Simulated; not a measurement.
# SiO2 (Cristobalite) (P4_12_12): band structure with RPBE

Aim: the band structure of SiO2 (Cristobalite) with RPBE.

All numbers are computed with an electronic-structure code; they aren't measurements. Logs are shortened: lines on timing, memory, paths and dates and some standing lists are left out, and cuts for length are marked.

**1. The crystal as given**

Symmetry: P4_12_12, No. 92, tetragonal system. The conventional cell has a = 4.982 Å, b = 4.982 Å, c = 6.963 Å, α = 90.00°, β = 90.00°, γ = 90.00°. Around Si (site symmetry 2) lie 4 O at 1.60 to 1.61 Å. O (site symmetry 1) has 2 Si at 1.60 to 1.61 Å as nearest neighbours.

**2. Band structure, RPBE**

Contents of input.yaml:

```yaml
crystal:
  lattice:
    - [4.982, 0.0, 0.0]
    - [0.0, 4.982, 0.0]
    - [0.0, 0.0, 6.963]
  atoms:
    - { symbol: Si, position: [0.79897, 0.20103, 0.75] }
    - { symbol: Si, position: [0.70103, 0.70103, 0.5] }
    - { symbol: Si, position: [0.20103, 0.79897, 0.25] }
    - { symbol: Si, position: [0.29897, 0.29897, 0.0] }
    - { symbol: O, position: [0.10347, 0.23989, 0.82187] }
    - { symbol: O, position: [0.26011, 0.60347, 0.07187] }
    - { symbol: O, position: [0.89653, 0.76011, 0.32187] }
    - { symbol: O, position: [0.73989, 0.39653, 0.57187] }
    - { symbol: O, position: [0.60347, 0.26011, 0.92813] }
    - { symbol: O, position: [0.76011, 0.89653, 0.67813] }
    - { symbol: O, position: [0.39653, 0.73989, 0.42813] }
    - { symbol: O, position: [0.23989, 0.10347, 0.17813] }
hamiltonian:
  xc: rpbe
  pseudopotentials: { kind: paw }
kpoints:
  mp_grid: { grid: [6, 6, 4] }
  band_path:
    path:
      - [[0.0, 0.0, 0.0], [0.0, 0.5, 0.0], [0.5, 0.5, 0.0], [0.0, 0.0, 0.0], [0.0, 0.0, 0.5], [0.0, 0.5, 0.5], [0.5, 0.5, 0.5], [0.0, 0.0, 0.5]]
      - [[0.0, 0.5, 0.0], [0.0, 0.5, 0.5]]
      - [[0.5, 0.5, 0.0], [0.5, 0.5, 0.5]]
    npoints: 10
scf:
  occupations: { method: fermi_dirac, width: 0.05 }
  n_extra_bands: 30
output:
  forces: true
  stress: true
  eigenvalues: true
  fatbands: false
```

Potentials or basis: built-in PAW.

The run is started by

```
> dft run input.yaml --threads 4 --pin off --max-ram 11264MiB --backend cpu --events-out ev --progress --plain --runs-dir out
```

Log:

```text
Warning: RAYON_NUM_THREADS=4 ignored (pool sized by the plan → 4); use --threads N
scf.n_extra_bands = 30 over 32 filled bands (N_el = 64.0): the run solves 62 bands
Engine: dft, x86_64-unknown-linux-gnu
Pseudopotentials: kind: paw
Pseudopotential: Si, paw, valence charge 4, recommended cutoff 420 eV (normal), Si.paw
Pseudopotential: O, paw, valence charge 6, recommended cutoff 420 eV (normal), O.paw
Functional definition: RPBE
  parameter kappa = 0.804
  parameter beta = 0.06672455060314922
  exchange = rpbe_x(kappa = kappa, mu = beta*pi^2/3)
  correlation = pbe_c(beta = beta)
Crystal: 12 atoms, lattice volume = 172.824 Å³
Basis set: ecut = 420 eV, 3387 PW (Γ), exchange–correlation on 72×72×96 points (8 copies of the dense FFT grid, shifted against one another)
Bands: 62, of which v1, the nominal top of the filled ones, is band 32 counted from 1 (31 counted from 0)
Symmetry: 8 space group operations
Space group: P41212 (ITA 92), of the structure as read, at distance tolerance 5.6e-5 Å
k-points: 30 of 144 (time reversal used)
Non-local potential: Si, projectors of the file, l = 0: 2, l = 1: 2, l = 2: 2
Non-local potential: O, projectors of the file, l = 0: 2, l = 1: 2, l = 2: 1
PAW form: soft (Blöchl's): semilocal exchange-correlation on the pseudo side does not see the compensation charge
PAW frozen core: Si, regenerated for the run's functional, and the local potential with it (the file was generated under x = pbe(κ = 0.804, μ = 0.2195149727645171), c = pbe(β = 0.06672455060314922))
PAW frozen core: O, regenerated for the run's functional, and the local potential with it (the file was generated under x = pbe(κ = 0.804, μ = 0.2195149727645171), c = pbe(β = 0.06672455060314922))
PAW one-centre angular grid: Si, 110 points (default); XC on 64 Gauss nodes
PAW one-centre angular grid: O, 110 points (default); XC on 64 Gauss nodes
Initial density: superposition of atomic densities (neutral atoms: chi_scale 0, normalization atom), corrected by the library's trained network
Initial wavefunctions: pseudopotential atomic-orbital guess
Functional: x = rpbe, c = pbe(β = 0.06672455060314922)
SCF iter   1: F=—  HF=-7122.668325 eV  |F-HF|=—  |Δ(HF+E_count)|=         —  Δρ=3.12e-3  dr2=1.43e-2  ethr=1.77e-3  ⟨swp⟩=6.1  Hψ=9421  notcnv=0  defer=423
preconditioner: auto → Resta (q_TF=auto, 2.312 Å⁻¹)  ε∞=2.3  [insulator: Δε(μ)=6.001 eV  Ē_g=19.960 eV  σ=0.050 eV  W_gap=1.00  n_scr=36 (ndim 8)  ℏωp=22.6 eV  f_vac=0.232  D(μ)=0.00/eV (n_scr^D=0)  ε∞_Penn≈2.3]
SCF iter   2: F=—  HF=-7122.670116 eV  |F-HF|=—  |Δ(HF+E_count)|=   1.79e-3  Δρ=1.63e-3  dr2=1.90e-3  ethr=2.24e-5  ⟨swp⟩=2.1  Hψ=3019  notcnv=0  defer=671
SCF iter   3: F=—  HF=-7122.671103 eV  |F-HF|=—  |Δ(HF+E_count)|=   9.87e-4  Δρ=5.48e-4  dr2=4.20e-4  ethr=2.97e-6  ⟨swp⟩=2.0  Hψ=1740  notcnv=0  defer=671
SCF iter   4: F=—  HF=-7122.671221 eV  |F-HF|=—  |Δ(HF+E_count)|=   1.18e-4  Δρ=7.11e-5  dr2=7.55e-6  ethr=6.56e-7  ⟨swp⟩=2.2  Hψ=1895  notcnv=0  defer=671
SCF iter   5: F=—  HF=-7122.671911 eV  |F-HF|=—  |Δ(HF+E_count)|=   6.90e-4  Δρ=1.78e-5  dr2=3.91e-7  ethr=1.18e-8  ⟨swp⟩=2.0  Hψ=2096  notcnv=0  defer=671
SCF iter   6: F=-7122.671911 eV  HF=-7122.671911 eV  |F-HF|=6.70e-9  |Δ(HF+E_count)|=   1.61e-7  Δρ=3.83e-6  dr2=9.28e-9  ethr=1.56e-10  ⟨swp⟩=14.8  Hψ=12472  notcnv=0
SCF 1 converged in 6 iterations: F = -7122.671911 eV  dr2 = 9.28e-9
NSCF: frozen V_eff on 93 k-points
SCF converged after 6 iterations
Free energy (F): -7122.671911 eV
Harris-Foulkes:  -7122.671911 eV  (|F-HF|=6.70e-9)
Internal energy: -7122.671911 eV  (E = F + TS)
E sigma→0 (E₀):  -7122.671911 eV
Fermi energy:    4.510364 eV
--- Per-component energies (eV) ---
  E_band       = -349.387089
  E_kinetic    = 1619.284373
  E_local      = -4547.238640  (includes V_loc(G=0)·N_el)
  E_nonlocal   = 472.968140
  E_hartree    = 1679.798778
  E_xc         = -823.032833
  E_vxc        = -952.341071  (∫ρ·V_xc dr)
  E_paw        = -3348.379871  (= ΣΔE_a)
  E_vpaw       = -301.678329  (= ΣTr[D̂ρ^β])
  E_aug_tail   = 0.020697  (compensation charges beyond the density's cutoff)
  E_ewald      = -2175.829413
  E_core_change = -0.263143  (= ΣΔE_core)
  E_smearing   = -0.000000  (= −TS)
  E_closure    = 0.000000  (closes the sum)
  Σ components = -7122.671911   (vs F -7122.671911, Δ=0.00e0)
--- Forces (eV/Å), atoms counted from 1 ---
  atom   1  Si     0.09858483    -0.09858483    -0.00000000
  atom   2  Si    -0.09858483    -0.09858483     0.00000000
  atom   3  Si    -0.09858483     0.09858483     0.00000000
  atom   4  Si     0.09858483     0.09858483     0.00000000
  atom   5  O      0.17257312    -0.09377277    -0.50853836
  atom   6  O      0.09377277     0.17257312    -0.50853836
  atom   7  O     -0.17257312     0.09377277    -0.50853836
  atom   8  O     -0.09377277    -0.17257312    -0.50853836
  atom   9  O      0.17257312     0.09377277     0.50853836
  atom  10  O      0.09377277    -0.17257312     0.50853836
  atom  11  O     -0.17257312    -0.09377277     0.50853836
  atom  12  O     -0.09377277     0.17257312     0.50853836
  max |Σ_I F_I| component: 2.22e-16 eV/Å
--- Stress (GPa, compression-positive) ---
        8.902783       0.000000      -0.000000
        0.000000       8.902783      -0.000000
       -0.000000      -0.000000       9.548967
  P = ⅓ Tr σ = 9.1182 GPa (91.182 kbar)
--- Band table (eV; the first three rows and the last of 30) ---
  k-point 0: bands = ["-18.0637", "-17.1668", "-17.1668", "-16.0079", "-15.9564", "-15.9527", "-15.9407", "-15.9407", "-8.0125", "-5.8999", "-5.8999", "-4.2975", "-4.1759", "-4.1759", "-3.6876", "-3.5221", "-1.4646", "-1.4402", "-1.4402", "-0.8895", "-0.8124", "-0.5384", "-0.3198", "-0.2755", "-0.2755", "0.1858", "0.1858", "0.2957", "0.8353", "1.2179", "1.2179", "1.4901", "7.4557", "10.5350", "10.5350", "10.9512", "10.9512", "11.3752", "11.6575", "12.8701", "12.8701", "12.8772", "13.0895", "13.1880", "13.5538", "14.0098", "14.0098", "14.4691", "14.4691", "14.8642", "15.2216", "15.6026", "16.2672", "16.2672", "16.3636", "17.3502", "17.6310", "18.0992", "18.6247", "18.8067", "18.8067", "19.3476"]
  k-point 1: bands = ["-18.0010", "-17.5307", "-16.7672", "-16.1121", "-15.9546", "-15.9504", "-15.9444", "-15.9411", "-7.8365", "-6.6629", "-5.1991", "-4.3897", "-4.1482", "-4.0681", "-3.7899", "-3.6254", "-1.4157", "-1.4091", "-1.3164", "-0.8356", "-0.7428", "-0.5145", "-0.4721", "-0.3576", "-0.3144", "-0.1937", "0.4228", "0.6298", "0.8806", "1.0293", "1.1863", "1.3766", "7.7982", "9.7940", "10.7344", "11.0588", "11.3910", "11.4243", "11.5014", "12.5338", "12.6241", "12.8716", "13.0401", "13.1923", "13.7204", "13.8751", "14.2197", "14.4066", "14.5458", "14.9122", "15.2080", "15.5504", "15.8789", "16.8337", "16.8392", "17.0472", "17.9260", "18.0872", "18.3713", "18.6866", "18.8416", "19.2773"]
  k-point 2: bands = ["-17.8180", "-17.8180", "-16.3904", "-16.3904", "-15.9500", "-15.9500", "-15.9453", "-15.9453", "-7.3515", "-7.3515", "-4.6811", "-4.6811", "-3.9942", "-3.9942", "-3.8557", "-3.8557", "-1.3675", "-1.3675", "-1.0175", "-1.0175", "-0.5864", "-0.5864", "-0.4264", "-0.4264", "-0.4240", "-0.4240", "0.7070", "0.7070", "0.9814", "0.9814", "1.0999", "1.0999", "8.6849", "8.6849", "11.1679", "11.1679", "11.3441", "11.3441", "12.0850", "12.0850", "12.2981", "12.2981", "13.2948", "13.2948", "13.8097", "13.8097", "14.0368", "14.0368", "15.1794", "15.1794", "15.5056", "15.5056", "15.9335", "15.9335", "17.2708", "17.2708", "18.1866", "18.1866", "18.2211", "18.2211", "19.2607", "19.2607"]
  k-point 29: bands = ["-17.1297", "-17.1297", "-17.1297", "-17.1297", "-16.0173", "-16.0173", "-16.0173", "-16.0173", "-5.9181", "-5.9181", "-5.9181", "-5.9181", "-3.5704", "-3.5704", "-3.5704", "-3.5704", "-1.4765", "-1.4765", "-1.4765", "-1.4765", "-0.7430", "-0.7430", "-0.7430", "-0.7430", "0.1451", "0.1451", "0.1451", "0.1451", "0.8588", "0.8588", "0.8588", "0.8588", "10.9736", "10.9736", "10.9736", "10.9736", "11.5690", "11.5690", "11.5690", "11.5690", "12.1307", "12.1307", "12.1307", "12.1307", "14.6299", "14.6299", "14.6299", "14.6299", "14.9021", "14.9021", "14.9021", "14.9021", "16.7029", "16.7029", "16.7029", "16.7029", "18.2041", "18.2041", "18.2041", "18.2041", "19.7752", "19.7752"]
```

It took 22 s on 4 threads of Intel Xeon Platinum 8259CL at 2.50GHz (Skylake/Cascade Lake), shared host; peak memory 0.89 GiB.

Results:

- Free energy: -7122.6719 eV
- Pressure: 9.1 GPa
- Largest force: 0.545 eV/Å
- Band gap on the k mesh: 5.97 eV, direct
- Band gap along the path: 5.97 eV, direct

Forces in eV/Å, atoms in the order of the input:
```
Si   0.099 -0.099  0.000
Si  -0.099 -0.099  0.000
Si  -0.099  0.099  0.000
Si   0.099  0.099  0.000
O    0.173 -0.094 -0.509
O    0.094  0.173 -0.509
O   -0.173  0.094 -0.509
O   -0.094 -0.173 -0.509
O    0.173  0.094  0.509
O    0.094 -0.173  0.509
O   -0.173 -0.094  0.509
O   -0.094  0.173  0.509
```

Stress tensor (GPa, compression positive):
```
8.90 0.00 0.00
0.00 8.90 0.00
0.00 0.00 9.55
```

Levels at the corners of the path, in eV from the valence-band top:
```tsv
point	band 28	band 29	band 30	band 31	band 32	band 33	band 34	band 35	band 36	band 37
Γ	-1.19	-0.65	-0.27	-0.27	0.00	5.97	9.04	9.04	9.46	9.46
X	-1.01	-0.64	-0.64	-0.47	-0.47	8.00	8.00	9.52	9.52	10.01
M	-1.33	-0.59	-0.59	-0.55	-0.55	8.97	8.97	9.08	9.08	10.12
Γ	-1.19	-0.65	-0.27	-0.27	0.00	5.97	9.04	9.04	9.46	9.46
Z	-0.78	-0.51	-0.51	-0.39	-0.39	7.19	7.19	9.68	9.68	9.85
R	-0.98	-0.93	-0.93	-0.17	-0.17	8.30	8.30	9.20	9.20	9.55
A	-1.34	-0.63	-0.63	-0.63	-0.63	9.48	9.48	9.48	9.48	10.08
Z	-0.78	-0.51	-0.51	-0.39	-0.39	7.19	7.19	9.68	9.68	9.85
X	-1.01	-0.64	-0.64	-0.47	-0.47	8.00	8.00	9.52	9.52	10.01
R	-0.98	-0.93	-0.93	-0.17	-0.17	8.30	8.30	9.20	9.20	9.55
M	-1.33	-0.59	-0.59	-0.55	-0.55	8.97	8.97	9.08	9.08	10.12
A	-1.34	-0.63	-0.63	-0.63	-0.63	9.48	9.48	9.48	9.48	10.08
```

Caveat: the pressure holds a Pulay correction of +0.5 GPa for the finite cutoff; the cell was measured hot, at 340 K; the PAW data sets come from PBE, with cores solved anew for the run's functional, which leaves a small shift of forces and pressure.
